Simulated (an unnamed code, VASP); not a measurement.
# LiF (Griceite): VASP beside the unnamed code

Wanted: the spread between two codes on one cell, functional and k mesh. The cell is taken from a series of runs on this material, whose earlier steps may have relaxed, scaled, displaced or heated it; both programs get it as it stands.

Calculated with the unnamed code; plane waves, with VASP 6.6.1 beside it; LDA, PBE and r2SCAN.

## Step 1: The starting structure

It takes space group Fm-3m (No. 225, cubic). The conventional cell has a = 3.909 Å, b = 3.909 Å, c = 3.909 Å, α = 90.00°, β = 90.00°, γ = 90.00°. Nearest to Li lie 6 F at 1.95 Å. Nearest to F lie 6 Li at 1.95 Å. Farther neighbours and most contacts between anions are not listed.

## Step 2: unnamed code: dielectric response, LDA

The unnamed code runs on its default PAW (the set named soft_2) files.

The response to a field tests empty states and converges slowly with the mesh.

File input.yaml:

```yaml
crystal:
  lattice:
    - [0.0, 1.9544841816, 1.9544841816]
    - [1.9544841816, 0.0, 1.9544841816]
    - [1.9544841816, 1.9544841816, 0.0]
  atoms:
    - { symbol: Li, position: [0.0, 0.0, 0.0] }
    - { symbol: F, position: [0.5, 0.5, 0.5] }
kpoints:
  mp_grid: { grid: [8, 8, 8] }
hamiltonian:
  xc: lda
scf:
  occupations: { method: fixed }
output:
  eigenvalues: true
dielectric: {}
```

The run is started by

```
> dft run input.yaml --threads 4 --pin off --max-ram 8192MiB --backend cpu --events-out ev --progress --plain --runs-dir out
```

Numbers of over 12 decimals in the logs are rounded to 6 here.

Output:

```text
Engine: dft, aarch64-unknown-linux-gnu
Pseudopotentials: kind: paw
Pseudopotential: Li, paw, valence charge 3, recommended cutoff 420 eV (normal), Li.paw
Pseudopotential: F, paw, valence charge 7, recommended cutoff 420 eV (normal), F.paw
Functional definition: SPW92
  exchange = slater_x
  correlation = pw_c
Crystal: 2 atoms, lattice volume = 14.932 Å³
Basis set: ecut = 420 eV, 283 PW (Γ), exchange–correlation on 40×40×40 points (8 copies of the dense FFT grid, shifted against one another)
Bands: 9, of which v1, the nominal top of the filled ones, is band 5 counted from 1 (4 counted from 0)
Symmetry: 48 space group operations
k-points: 59 of 512 (irreducible under 8 space group operations, time reversal used)
Non-local potential: Li, projectors of the file, l = 0: 3, l = 1: 2, l = 2: 1
Non-local potential: F, projectors of the file, l = 0: 2, l = 1: 2, l = 2: 1
PAW form: soft (Blöchl's): semilocal exchange-correlation on the pseudo side does not see the compensation charge
PAW frozen core: F, regenerated for the run's functional, and the local potential with it (the file was generated under x = pbe(κ = 0.804, μ = 0.219515), c = pbe(β = 0.066725))
PAW one-centre angular grid: Li, 110 points (default); XC on 64 Gauss nodes
PAW one-centre angular grid: F, 110 points (default); XC on 64 Gauss nodes
Initial density: superposition of atomic densities (neutral atoms: chi_scale 0, normalization atom), corrected by the library's trained network
Initial wavefunctions: pseudopotential atomic-orbital guess
Functional: x = slater, c = lda
SCF iter   1: F=—  HF=-998.718274 eV  |F-HF|=—  |Δ(HF+E_count)|=         —  Δρ=2.24e-2  dr2=4.98e-2  ethr=1.77e-3  ⟨swp⟩=3.9  Hψ=2888  notcnv=0  defer=104
preconditioner: auto → none  [insulator: Δε(μ)=9.472 eV  Ē_g=22.995 eV  n_scr=0 (ndim 8)  ℏωp=27.2 eV  f_vac=0.000  ε∞_Penn≈2.4]
SCF iter   2: F=—  HF=-998.699580 eV  |F-HF|=—  |Δ(HF+E_count)|=   1.87e-2  Δρ=9.53e-3  dr2=5.08e-3  ethr=4.98e-4  ⟨swp⟩=3.0  Hψ=1358  notcnv=0  defer=114
SCF iter   3: F=—  HF=-998.697125 eV  |F-HF|=—  |Δ(HF+E_count)|=   2.45e-3  Δρ=2.12e-3  dr2=3.45e-4  ethr=5.08e-5  ⟨swp⟩=2.5  Hψ=853  notcnv=0  defer=116
SCF iter   4: F=—  HF=-998.696777 eV  |F-HF|=—  |Δ(HF+E_count)|=   3.48e-4  Δρ=4.07e-4  dr2=9.01e-6  ethr=3.45e-6  ⟨swp⟩=2.0  Hψ=868  notcnv=0  defer=106
SCF iter   5: F=—  HF=-998.696769 eV  |F-HF|=—  |Δ(HF+E_count)|=   8.81e-6  Δρ=5.16e-5  dr2=2.98e-7  ethr=9.01e-8  ⟨swp⟩=2.0  Hψ=590  notcnv=0  defer=7
SCF iter   6: F=—  HF=-998.696767 eV  |F-HF|=—  |Δ(HF+E_count)|=   1.21e-6  Δρ=2.25e-6  dr2=4.43e-10  ethr=2.98e-9  ⟨swp⟩=2.7  Hψ=805  notcnv=0
SCF iter   7: F=-998.696767 eV  HF=-998.696767 eV  |F-HF|=2.05e-12  |Δ(HF+E_count)|=  2.62e-10  Δρ=2.12e-7  dr2=3.16e-12  ethr=1.00e-12  ⟨swp⟩=3.5  Hψ=1744  notcnv=0
SCF 1 converged in 7 iterations: F = -998.696767 eV  dr2 = 3.16e-12
  greatest PAW one-centre occupation: 1.000 electrons in one spin orbital (limit 2), on the Li atom at site 0 (counted from 0), in its partial waves of l = 0
DFPT response loops at Γ: preconditioner auto → none (the input reference at scf.mixing.eps_inf says where Resta's filter doesn't serve); β = 0.50; Broyden in place of MSR1
SCF converged after 7 iterations
Free energy (F): -998.696767 eV
Harris-Foulkes:  -998.696767 eV  (|F-HF|=2.05e-12)
Internal energy: -998.696767 eV  (E = F + TS)
E sigma→0 (E₀):  -998.696767 eV
Fermi energy:    1.349930 eV
--- Per-component energies (eV) ---
  E_band       = -112.091868
  E_kinetic    = 229.824396
  E_local      = -613.016479  (includes V_loc(G=0)·N_el)
  E_nonlocal   = 43.067710
  E_hartree    = 211.788857
  E_xc         = -89.969561
  E_vxc        = -116.593988  (∫ρ·V_xc dr)
  E_paw        = -206.412223  (= ΣΔE_a)
  E_vpaw       = -78.953342  (= ΣTr[D̂ρ^β])
  E_aug_tail   = 0.002072  (compensation charges beyond the density's cutoff)
  E_ewald      = -574.094791
  E_core_change = 0.113252  (= ΣΔE_core)
  E_smearing   = -0.000000  (= −TS)
  E_closure    = -0.000000  (closes the sum)
  Σ components = -998.696767   (vs F -998.696767, Δ=0.00e0)
--- Band table (eV; the first three rows and the last of 59) ---
  k-point 0: bands = ["-38.1913", "-18.4891", "1.3499", "1.3499", "1.3499", "11.0469", "25.9724", "25.9724", "25.9724"]
  k-point 1: bands = ["-38.1766", "-18.4209", "0.8610", "1.3080", "1.3080", "11.4625", "22.3266", "24.1779", "24.1779"]
  k-point 2: bands = ["-38.1409", "-18.2480", "-0.1931", "1.2128", "1.2128", "12.1534", "19.6961", "22.2642", "22.2642"]
  k-point 58: bands = ["-38.0634", "-17.6614", "-1.0998", "-1.0998", "0.4499", "16.7318", "16.7318", "19.2214", "21.5016"]
--- Dielectric response (ions clamped): 1 representative field direction + reference, on 59 of 512 k-points (Σ response iterations 6) ---
  k mesh reduced under 8 symmetry operations, with k and −k counted as one. Each operation leaves every solved perturbation unchanged. A smaller set is not considered because the run solves the response to a homogeneous field
  ε∞ (high-frequency dielectric tensor):
        2.118173    -0.000000    -0.000000
       -0.000000     2.118173    -0.000000
        0.000000     0.000000     2.118173
  Born effective charges Z* (e; rows j = field, columns β = displacement):
    site 0:
         1.04054    0.00000    0.00000
        -0.00000    1.04054    0.00000
         0.00000    0.00000    1.04054
    site 1:
        -1.04054   -0.00000    0.00000
         0.00000   -1.04054   -0.00000
         0.00000   -0.00000   -1.04054
  Z* charge neutrality: 1.504e-6 e pre-enforcement
  k-mesh period / interband length: 22.1 Å / 0.79 Å = 28.15 at k = (0.0000, 0.0000, -0.5000), direct gap 11.135 eV — 14 or more, which is no proof of convergence
```

It took 1 s on 4 threads of Arm Neoverse V2, shared host; peak memory 0.26 GiB.

In the SCF lines HF is the Harris–Foulkes energy and dr2 the Hartree energy of the density residual, in eV; the loop may stop once dr2 is under the threshold and the program's other checks hold. Hψ counts applications of the Hamiltonian.

## Step 3: VASP: dielectric response, LDA

The same cell, functional (in two slightly different forms) and mesh now go to VASP, with its own data sets.

Lines of VASP's logs that name or quote its potential files are left out.

File INCAR:

```
SYSTEM = LiF
PREC = Accurate
ENCUT = 650
EDIFF = 1E-08
NELM = 120
ISMEAR = 0
SIGMA = 0.01
LREAL = .FALSE.
ALGO = Normal
GGA = PW92
NBANDS = 11
LORBIT = 11
LWAVE = .FALSE.
LCHARG = .FALSE.
ISIF = 2
LEPSILON = .TRUE.
LASPH = .TRUE.
GGA_COMPAT = .FALSE.
EFERMI = MIDGAP
KPAR = 2
```

File POSCAR:

```
LiF
1.0
    0.0000000000      1.9544841816      1.9544841816
    1.9544841816      0.0000000000      1.9544841816
    1.9544841816      1.9544841816      0.0000000000
Li F
1 1
Direct
    0.0000000000      0.0000000000      0.0000000000
    0.5000000000      0.5000000000      0.5000000000
```

File KPOINTS:

```
Automatic mesh
0
Gamma
8 8 8
0 0 0
```

The projector-augmented-wave data sets are Li_sv and F (LDA family, release 64).

The run is started by

```
> mpirun -np 2 vasp_std
```

Output:

```text
[banner, memory and clock lines left out]
running    2 mpi-ranks, on    1 nodes
 distrk:  each k-point on    1 cores,    2 groups
 distr:  one band on    1 cores,    1 groups

 POSCAR found type information on POSCAR LiF
 POSCAR found :  2 types and       2 ions
|                                                                             |
|               ----> ADVICE to this user running VASP <----                  |
|                                                                             |
|     You enforced a specific xc type in the INCAR file but a different       |
|     [... a line on the potential file left out ...]
|     I HOPE YOU KNOW WHAT YOU ARE DOING!                                     |
|                                                                             |

 LDA part: xc-table for (Slater(with rela. corr.)+PW92), standard interpolation
 POSCAR, INCAR and KPOINTS ok, starting setup
 FFT: planning ... GRIDC
 FFT: planning ... GRID_SOFT
 FFT: planning ... GRID
 WAVECAR not read
 entering main loop
       N       E                     dE             d eps       ncg     rms          rms(c)
DAV:   1     0.378985147754E+02    0.37899E+02   -0.63612E+03   646   0.107E+03
DAV:   2    -0.972316514732E+01   -0.47622E+02   -0.46715E+02   742   0.224E+02
DAV:   3    -0.109865700639E+02   -0.12634E+01   -0.12601E+01   800   0.327E+01
DAV:   4    -0.110001480263E+02   -0.13578E-01   -0.13576E-01   765   0.367E+00
DAV:   5    -0.110003088773E+02   -0.16085E-03   -0.16084E-03   859   0.269E-01    0.425E+00
DAV:   6    -0.105214867648E+02    0.47882E+00   -0.22492E+00   737   0.101E+01    0.131E+00
DAV:   7    -0.105109195937E+02    0.10567E-01   -0.17427E-02   875   0.122E+00    0.788E-01
DAV:   8    -0.105057183515E+02    0.52012E-02   -0.88484E-03   917   0.110E+00    0.989E-02
DAV:   9    -0.105056844619E+02    0.33890E-04   -0.76683E-04   728   0.275E-01    0.375E-02
DAV:  10    -0.105056975747E+02   -0.13113E-04   -0.30682E-05   752   0.459E-02    0.726E-03
DAV:  11    -0.105056970848E+02    0.48992E-06   -0.14789E-06   822   0.145E-02    0.111E-03
DAV:  12    -0.105056970854E+02   -0.57105E-09   -0.27700E-07   896   0.403E-03    0.736E-04
DAV:  13    -0.105056970757E+02    0.96946E-08   -0.24887E-08   698   0.150E-03
   1 F= -.10505697E+02 E0= -.10505697E+02  d E =0.000000E+00
 Linear response reoptimize wavefunctions to high precision
DAV:   1    -0.105056970745E+02    0.12230E-08   -0.22656E-09   865   0.467E-04
DAV:   2    -0.105056970745E+02   -0.67075E-10   -0.26777E-10   487   0.152E-04
 Linear response G [H, r] |phi>, progress :
  Direction:   1
       N       E                     dE             d eps       ncg     rms
RMM:   1    -0.329177170229E+02   -0.32918E+02    0.27869E+02   903   0.184E+02
RMM:   2    -0.338629581977E+02   -0.94524E+00   -0.10395E+01  1311   0.252E+01
RMM:   3    -0.340364234219E+02   -0.17347E+00   -0.60884E-01  1411   0.525E+00
RMM:   4    -0.340734950364E+02   -0.37072E-01   -0.81265E-02  1425   0.185E+00
RMM:   5    -0.340794189438E+02   -0.59239E-02   -0.11770E-02  1431   0.681E-01
RMM:   6    -0.340803043976E+02   -0.88545E-03   -0.19196E-03  1412   0.259E-01
RMM:   7    -0.340804641540E+02   -0.15976E-03   -0.38675E-04  1414   0.102E-01
RMM:   8    -0.340804948533E+02   -0.30699E-04   -0.96832E-05  1408   0.438E-02
RMM:   9    -0.340805009474E+02   -0.60940E-05   -0.76479E-05  1415   0.206E-02
RMM:  10    -0.340805020181E+02   -0.10707E-05    0.20174E-05  1420   0.114E-02
RMM:  11    -0.340805024747E+02   -0.45664E-06   -0.44463E-04  1418   0.759E-03
RMM:  12    -0.340805024488E+02    0.25866E-07   -0.10474E-03  1383   0.601E-03
RMM:  13    -0.340805023324E+02    0.11643E-06   -0.65166E-04  1335   0.535E-03
RMM:  14    -0.340805017902E+02    0.54220E-06   -0.51687E-04  1261   0.507E-03
RMM:  15    -0.340805027635E+02   -0.97330E-06    0.88182E-04  1195   0.486E-03
RMM:  16    -0.340805025307E+02    0.23278E-06    0.15948E-03  1149   0.475E-03
RMM:  17    -0.340805025672E+02   -0.36434E-07    0.13379E-03  1093   0.473E-03
 Linear response G [H, r] |phi>, progress :
  Direction:   2
       N       E                     dE             d eps       ncg     rms
RMM:   1    -0.353629466596E+02   -0.35363E+02    0.75744E+01   923   0.145E+02
RMM:   2    -0.360867190207E+02   -0.72377E+00   -0.76468E+00  1272   0.233E+01
RMM:   3    -0.362055490166E+02   -0.11883E+00   -0.43527E-01  1401   0.493E+00
RMM:   4    -0.362356480706E+02   -0.30099E-01   -0.67151E-02  1421   0.178E+00
RMM:   5    -0.362415558430E+02   -0.59078E-02   -0.11290E-02  1431   0.700E-01
RMM:   6    -0.362426888178E+02   -0.11330E-02   -0.20305E-03  1404   0.285E-01
RMM:   7    -0.362429210324E+02   -0.23221E-03   -0.38452E-04  1400   0.119E-01
RMM:   8    -0.362429700172E+02   -0.48985E-04   -0.78166E-05  1395   0.523E-02
RMM:   9    -0.362429812103E+02   -0.11193E-04   -0.43236E-05  1407   0.247E-02
[...]
RMM:   1    -0.305019867620E+02   -0.30502E+02    0.44625E+02   913   0.194E+02
RMM:   2    -0.307715322436E+02   -0.26955E+00   -0.12473E+01  1236   0.249E+01
RMM:   3    -0.310123963648E+02   -0.24086E+00   -0.10939E+00  1335   0.615E+00
RMM:   4    -0.310613512470E+02   -0.48955E-01   -0.13468E-01  1363   0.221E+00
RMM:   5    -0.310696431178E+02   -0.82919E-02   -0.17622E-02  1350   0.824E-01
[...]
RMM:   3    -0.568140576265E-01   -0.44528E-03   -0.85111E-04  1367   0.167E-01
RMM:   4    -0.569117321124E-01   -0.97674E-04   -0.19272E-04  1356   0.654E-02
RMM:   5    -0.569268228324E-01   -0.15091E-04   -0.31304E-05  1326   0.263E-02
RMM:   6    -0.569299102748E-01   -0.30874E-05   -0.64066E-06  1317   0.105E-02
RMM:   7    -0.569303394669E-01   -0.42919E-06   -0.10419E-06  1296   0.430E-03
RMM:   8    -0.569304236570E-01   -0.84190E-07   -0.21885E-07  1293   0.177E-03
RMM:   9    -0.569304364288E-01   -0.12772E-07   -0.52330E-07  1268   0.786E-04
RMM:  10    -0.569304387582E-01   -0.23294E-08   -0.15124E-06  1214   0.382E-04
RMM:  11    -0.569304391549E-01   -0.39671E-09   -0.14067E-06  1143   0.228E-04
RMM:  12    -0.569304385619E-01    0.59300E-09   -0.72193E-07  1027   0.161E-04
RMM:  13    -0.569304376226E-01    0.93933E-09   -0.32145E-07   889   0.135E-04
RMM:  14    -0.569304371856E-01    0.43697E-09   -0.12562E-07   792   0.125E-04
RMM:  15    -0.569304371706E-01    0.15061E-10    0.17063E-10   753   0.123E-04
 change of polarisation eV/A/(eV/A) component  2 :     0.030     0.114    -0.019
 dielectric tensor                  component  2 :     0.359     2.380    -0.233
 Linear response to external field (no local field effect), progress :
  Direction:   3
       N       E                     dE             d eps       ncg     rms          rms(c)
RMM:   1    -0.356432549965E-01   -0.35643E-01   -0.83287E-02  1342   0.175E+00
RMM:   2    -0.367924471164E-01   -0.11492E-02   -0.33174E-03  1247   0.430E-01
RMM:   3    -0.372273214503E-01   -0.43487E-03   -0.10097E-03  1304   0.164E-01
RMM:   4    -0.373289005050E-01   -0.10158E-03   -0.20072E-04  1257   0.688E-02
RMM:   5    -0.373475860057E-01   -0.18686E-04   -0.41165E-05  1236   0.274E-02
RMM:   6    -0.373507835196E-01   -0.31975E-05   -0.83122E-06  1221   0.113E-02
RMM:   7    -0.373513597479E-01   -0.57623E-06   -0.13003E-06  1198   0.428E-03
RMM:   8    -0.373514375254E-01   -0.77777E-07   -0.20132E-07  1181   0.177E-03
RMM:   9    -0.373514550262E-01   -0.17501E-07   -0.71470E-08  1168   0.770E-04
RMM:  10    -0.373514574126E-01   -0.23864E-08   -0.52741E-08  1096   0.380E-04
 change of polarisation eV/A/(eV/A) component  3 :     0.012    -0.019     0.075
 dielectric tensor                  component  3 :     0.146    -0.233     1.905
 Linear response to external field, progress :
  Direction:   1
       N       E                     dE             d eps       ncg     rms          rms(c)
RMM:   1    -0.457558450665E-01   -0.45756E-01   -0.10674E-01  2773   0.180E+00
RMM:   2    -0.471240058547E-01   -0.13682E-02   -0.43592E-03  2572   0.470E-01    0.344E-01
RMM:   3    -0.467468817075E-01    0.37712E-03   -0.13717E-03  2479   0.278E-01    0.201E-01
RMM:   4    -0.486668621212E-01   -0.19200E-02   -0.95101E-04  2470   0.271E-01    0.161E-02
RMM:   5    -0.489376633504E-01   -0.27080E-03   -0.13962E-04  2738   0.733E-02    0.513E-03
RMM:   6    -0.489455122774E-01   -0.78489E-05   -0.24006E-05  2731   0.258E-02    0.888E-04
RMM:   7    -0.489498109413E-01   -0.42987E-05   -0.51128E-06  2823   0.103E-02    0.178E-04
RMM:   8    -0.489506307439E-01   -0.81980E-06   -0.86805E-07  2765   0.407E-03    0.117E-04
RMM:   9    -0.489489680786E-01    0.16627E-05   -0.26607E-07  2747   0.173E-03    0.432E-05
RMM:  10    -0.489495167940E-01   -0.54872E-06   -0.30686E-06  2596   0.749E-04    0.268E-05
RMM:  11    -0.489494032293E-01    0.11356E-06   -0.17443E-06  2287   0.361E-04    0.195E-05
RMM:  12    -0.489492074141E-01    0.19582E-06   -0.18700E-06  2120   0.209E-04    0.244E-06
 change of polarisation eV/A/(eV/A) component  1 :     0.092     0.019     0.006
 dielectric tensor                  component  1 :     2.110     0.228     0.072
 Linear response to external field, progress :
  Direction:   2
       N       E                     dE             d eps       ncg     rms          rms(c)
RMM:   1    -0.457564763597E-01   -0.45756E-01   -0.10674E-01  2790   0.180E+00
RMM:   2    -0.471289663068E-01   -0.13725E-02   -0.44500E-03  2586   0.477E-01    0.344E-01
RMM:   3    -0.467495861369E-01    0.37938E-03   -0.13736E-03  2487   0.279E-01    0.201E-01
RMM:   4    -0.486671534622E-01   -0.19176E-02   -0.94455E-04  2482   0.271E-01    0.161E-02
RMM:   5    -0.489376710996E-01   -0.27052E-03   -0.13809E-04  2745   0.738E-02    0.513E-03
RMM:   6    -0.489454946549E-01   -0.78236E-05   -0.23397E-05  2739   0.260E-02    0.888E-04
RMM:   7    -0.489499249404E-01   -0.44303E-05   -0.49426E-06  2827   0.104E-02    0.177E-04
RMM:   8    -0.489506705606E-01   -0.74562E-06   -0.84085E-07  2777   0.410E-03    0.116E-04
RMM:   9    -0.489490905969E-01    0.15800E-05   -0.51531E-07  2758   0.174E-03    0.375E-05
RMM:  10    -0.489494888282E-01   -0.39823E-06   -0.12544E-06  2553   0.750E-04    0.161E-05
RMM:  11    -0.489493090747E-01    0.17975E-06   -0.11133E-06  2319   0.366E-04    0.617E-06
 change of polarisation eV/A/(eV/A) component  2 :     0.014     0.092    -0.005
 dielectric tensor                  component  2 :     0.164     2.110    -0.060
 Linear response to external field, progress :
  Direction:   3
       N       E                     dE             d eps       ncg     rms          rms(c)
RMM:   1    -0.457579244772E-01   -0.45758E-01   -0.10676E-01  2788   0.180E+00
RMM:   2    -0.471288064758E-01   -0.13709E-02   -0.44534E-03  2584   0.478E-01    0.344E-01
RMM:   3    -0.467496800606E-01    0.37913E-03   -0.13734E-03  2494   0.279E-01    0.201E-01
RMM:   4    -0.486672392633E-01   -0.19176E-02   -0.94486E-04  2481   0.271E-01    0.161E-02
RMM:   5    -0.489375655192E-01   -0.27033E-03   -0.13840E-04  2748   0.738E-02    0.513E-03
RMM:   6    -0.489454550396E-01   -0.78895E-05   -0.23533E-05  2741   0.261E-02    0.889E-04
RMM:   7    -0.489498813937E-01   -0.44264E-05   -0.49599E-06  2832   0.104E-02    0.178E-04
RMM:   8    -0.489506599323E-01   -0.77854E-06   -0.85292E-07  2779   0.411E-03    0.116E-04
RMM:   9    -0.489490814621E-01    0.15785E-05   -0.27120E-07  2749   0.174E-03    0.369E-05
RMM:  10    -0.489495816349E-01   -0.50017E-06   -0.13748E-07  2602   0.753E-04    0.261E-05
RMM:  11    -0.489494791602E-01    0.10247E-06   -0.43139E-07  2298   0.362E-04    0.191E-05
RMM:  12    -0.489492982670E-01    0.18089E-06   -0.73253E-07  2124   0.206E-04    0.480E-06
 change of polarisation eV/A/(eV/A) component  3 :    -0.001     0.007     0.092
 dielectric tensor                  component  3 :    -0.008     0.087     2.110
 Born effective charges drift removed
```

(Part 1 of 2 ends here.)

[Lines on the potential files, build, host, timing and source positions are cut from VASP's logs without a mark.]

[Logs are printed without paths, hosts, clocks, repeated set-up lines and the standing remarks that a program may print on its own settings, such as how far it seeks lower states.]

[Hosts, paths, dates, database ids (printed as entryN), source tags and the programs' standing remarks are cut or masked in the printed files.]

[VASP runs that did not converge can be left out without a line of their own.]
